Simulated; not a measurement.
Sr3SbN (Pm-3m) from a database structure, relaxed with r2SCAN. It is cubic, Pm-3m (No. 221); conventional cell a = 5.186 Å, 27.90 Å³ an atom. Around Sr lie 2 N at 2.59 Å and 4 Sb at 3.67 Å; around Sb lie 12 Sr at 3.67 Å; around N lie 6 Sr at 2.59 Å.

The axes x, y and z are those of this cell:
```
Sr Sb N
1.0
     5.18646    0.00000    0.00000
     0.00000    5.18646    0.00000
     0.00000    0.00000    5.18646
Sr Sb N
3 1 1
Direct
  0.00000 0.50000 0.50000
  0.50000 0.50000 0.00000
  0.50000 0.00000 0.50000
  0.00000 0.00000 0.00000
  0.50000 0.50000 0.50000
```

Unstrained: With r2SCAN the gap is 0.574 eV and direct, at Γ. With HSE06 the gap is 0.977 eV and direct, at Γ. Meshes: r2SCAN 6×6×6, HSE06 4×4×4. Strains are changes of length per length, and xy shears are angles. After each strain the atoms were relaxed again with r2SCAN in this cell and within any symmetry left, so distortions that break it or need a larger cell weren't tested; points keep the names that they have in the unstrained zone. No spin polarisation and no zero-point or thermal motion.

(1) One strain changed the r2SCAN stress by xx -5.50, yy -5.50, zz -5.50 GPa (compression positive) and the gap by +0.250 eV (r2SCAN), +0.180 eV (HSE06). Which kind of strain was it, and roughly how large?

(2) Apply uniaxial +3.98 % along z, other directions held. How far does the gap move, against the unstrained cell?

(3) Estimate what xy shear, engineering strain (angle) -2.97 % does to the gap.

Results:

(1) Isotropic +5.17 % on every length. The pattern of the stress gives the kind; the size needs the stiffness, so it is an estimate.

(2) r2SCAN: the gap goes from 0.574 to 0.485 eV (-0.089 eV); with r2SCAN the top three valence levels at Γ, degenerate before, become 2+1 from the top over 161 meV. HSE06: the gap goes from 0.977 to 0.879 eV (-0.098 eV). The r2SCAN energy rises by 13.5 meV an atom.

(3) r2SCAN: the gap goes from 0.574 to 0.541 eV (-0.033 eV); with r2SCAN the top three valence levels at Γ, degenerate before, become 1+1+1 from the top over 60 meV. HSE06: the gap goes from 0.977 to 0.938 eV (-0.039 eV). The r2SCAN energy rises by 3.1 meV an atom.

No spin-orbit coupling is included; it can move band edges with weight on the heavy atoms by tenths of an eV.

The meshes of the hybrids are coarse, so their gaps aren't converged to the digits shown.

The splittings at Γ are without spin-orbit coupling, which is tenths of an eV in such compounds, regroups them and changes the shifts of the gap.

Wall-clock times with 5 atoms in the input: r2SCAN single point (4 runs), 4.7 to 11 s each; HSE06 single point (4 runs), 45 to 65 s each. They ran on 4 threads of Arm Neoverse V1. Launch command: `dft run input.yaml --threads 4 --pin off --max-ram 4608MiB --backend cpu --events-out ev --progress --plain --runs-dir out`. The times give a sense of scale, and aren't a controlled comparison. The hosts were shared with other jobs. The program was a development build.
